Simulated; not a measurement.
Input of a run:

File input.yaml:

```yaml
crystal:
  lattice:
    - [1.838, 1.0611697948, 6.4566666667]
    - [-1.838, 1.0611697948, 6.4566666667]
    - [0.0, -2.1223395895, 6.4566666667]
  atoms:
    - { symbol: Se, position: [0.261, 0.261, 0.261] }
    - { symbol: Se, position: [0.739, 0.739, 0.739] }
    - { symbol: Cu, position: [0.856, 0.856, 0.856], spin: 0.2, spin_axis: [0.113, -0.122, -0.111] }
    - { symbol: Cr, position: [0.0, 0.0, 0.0], spin: 1.41, spin_axis: [-0.274, -1.331, 0.376] }
hamiltonian:
  xc: pbe
  pseudopotentials: { kind: paw }
magnetization:
  noncollinear: true
  spin_orbit: false
kpoints:
  mp_grid: { grid: [6, 6, 6] }
scf:
  occupations: { method: fermi_dirac, width: 0.05 }
output:
  forces: true
  stress: true
  eigenvalues: true
```

Potentials or basis: built-in PAW.

Run with:

```console
$ dft run input.yaml --threads 2 --pin off --max-ram 5632MiB --backend cpu --events-out ev --progress --plain --runs-dir out
```

What does it give for the net moment?

3.00 μB per cell.

Estimate the largest force.

0.802 eV/Å.

Predict the pressure.

1.8 GPa.

Stress tensor (GPa, compression positive):
```
1.89 0.00 0.00
0.00 1.89 0.00
0.00 0.00 1.76
```

The PBE single point behind this (4 atoms in its input) took 43 s of wall time on 2 threads of Arm Neoverse V2, with a peak memory of 0.68 GiB. The host was shared, and the program was a development build.
